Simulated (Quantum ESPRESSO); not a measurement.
A run of Quantum ESPRESSO 7.5:

pw.in

```
&CONTROL
  calculation = 'scf'
  prefix = 'pwscf'
  outdir = './tmp'
  pseudo_dir = './pseudo'
  tprnfor = .true.
  tstress = .true.
  disk_io = 'nowf'
/
&SYSTEM
  ibrav = 0
  nat = 2
  ntyp = 2
  ecutwfc = 64
  ecutrho = 782
  nbnd = 20
  occupations = 'smearing'
  smearing = 'fd'
  degauss = 0.00367493
  nspin = 2
  starting_magnetization(1) = 0.1875
  starting_magnetization(2) = 0
/
&ELECTRONS
  conv_thr = 4d-10
  electron_maxstep = 120
  mixing_beta = 0.3
/
ATOMIC_SPECIES
Fe    55.8450 Fe.pbe-spn-kjpaw_psl.0.2.1.UPF
N     14.0070 N.pbe-n-radius_5.UPF
CELL_PARAMETERS angstrom
   0.0000000000    2.1535000000    2.1535000000
   2.1535000000    0.0000000000    2.1535000000
   2.1535000000    2.1535000000    0.0000000000
ATOMIC_POSITIONS crystal
Fe     0.0000000000    0.0000000000    0.0000000000
N      0.7500000000    0.7500000000    0.7500000000
K_POINTS automatic
11 11 11 0 0 0
```

Potentials or basis: SSSP 1.3 efficiency PBE.

Launch:

```bash
$ OMP_NUM_THREADS=1 pw.x -in pw.in > pw.out
```

Hardware: 1 thread of AMD EPYC 7R43 64-Core Processor (Zen 3) (shared host).

Q: Estimate the wall time of this run.

A: It took 94 s on 1 thread of AMD EPYC 7R43 64-Core Processor (Zen 3), with other jobs on the host, peak memory 0.29 GiB. Counts: scf iterations 17, bands 20, k points 56, g dense 49805.
